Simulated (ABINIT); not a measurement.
Set up this calculation in ABINIT 10.8.3 (patched build), as an ASE script.

```yaml
Task: equation of state
Functional: PBEsol
Dispersion: D3
Potentials_or_basis: JTH PAW PBE v2.0
Cutoff: 408 eV
k_mesh: 11 × 11 × 11
Occupations: fermi-dirac, width 0.05 eV
Spin: no spin polarisation
Dispersion_computed_by: simple-dftd3 1.7.0
Fine-grid_cutoff: 816.342 eV
Exchange_and_correlation_inside_the_PAW_spheres: full angular mesh (pawxcdev 0, this build's default; the released program takes 1)
```

Crystal: Ti.

```
Ti
1.0
    -1.64100    1.64100    1.64100
     1.64100   -1.64100    1.64100
     1.64100    1.64100   -1.64100
Ti
1
Direct
  0.00000 0.00000 0.00000
```

This isn't the form of Ti at room conditions, which is hcp.

The input as run:

run.py

```python
import json, os
import numpy as np
from ase.eos import EquationOfState
from ase.units import GPa
from ase.calculators.mixing import SumCalculator
from dftd3.ase import DFTD3
from ase.calculators.abinit import Abinit, AbinitProfile
from ase import Atoms

atoms = Atoms(['Ti'],
              cell=[[-1.641, 1.641, 1.641], [1.641, -1.641, 1.641], [1.641, 1.641, -1.641]],
              scaled_positions=[[0.0, 0.0, 0.0]],
              pbc=True)

profile = AbinitProfile(command='abinit', pp_paths=[os.path.abspath('pseudos')])
params = dict(
    pps='pawxml', xc='PBE',
    ecut=408.1708,
    pawecutdg=816.3416,
    kptopt=1,
    ngkpt=[11, 11, 11],
    nshiftk=1,
    shiftk=[0.0, 0.0, 0.0],
    ixc=-116133,
    nband=10,
    occopt=3,
    tsmear=0.05,
    nstep=100,
    tolvrs=1e-09,
    prtwf=0,
    prtden=0,
)

cell0 = atoms.cell.copy()
volumes, energies = [], []
for i, x in enumerate([0.94, 0.96, 0.98, 1.0, 1.02, 1.04, 1.06]):
    atoms.set_cell(cell0 * x ** (1 / 3), scale_atoms=True)
    atoms.calc = SumCalculator([Abinit(profile=profile, directory=f'v{i}', **params), DFTD3(method='pbesol', damping='d3zero')])
    volumes.append(atoms.get_volume() / len(atoms))
    dft, disp = atoms.calc.mixer.calcs
    energies.append((dft.get_property('free_energy', atoms) + disp.get_property('energy', atoms)) / len(atoms))
    print(f'{x:5.2f} {volumes[-1]:10.5f} A^3/atom {energies[-1]:14.6f} eV/atom', flush=True)
    json.dump(dict(volumes=volumes, energies=energies), open('results.json', 'w'))
v0, e0, b0 = EquationOfState(volumes, energies, eos='birchmurnaghan').fit()
print(f'V0 {v0:.4f} A^3/atom  E0 {e0:.6f} eV/atom  B0 {b0 / GPa:.2f} GPa')
```

Potentials or basis: JTH PAW PBE v2.0.

The run is started by

```bash
$ python run.py
```

Results of the run:

```yaml
Equilibrium_volume: "15.83 Å³/atom (rough: see the caveat)"
Bulk_modulus: 120 GPa (rough)
```

Caveat: pressures at fixed basis lie under the slope of the energies; the minimum lies near or beyond the end of the volumes run; the log and the count of SCF iterations are those of the last ABINIT call alone; the PAW data sets were made with another functional, which shifts forces and pressure a little.

Wall time 92 s on 1 thread of Intel(R) Xeon(R) Processor @ 2.70GHz, with other jobs on the host, peak memory 0.09 GiB.
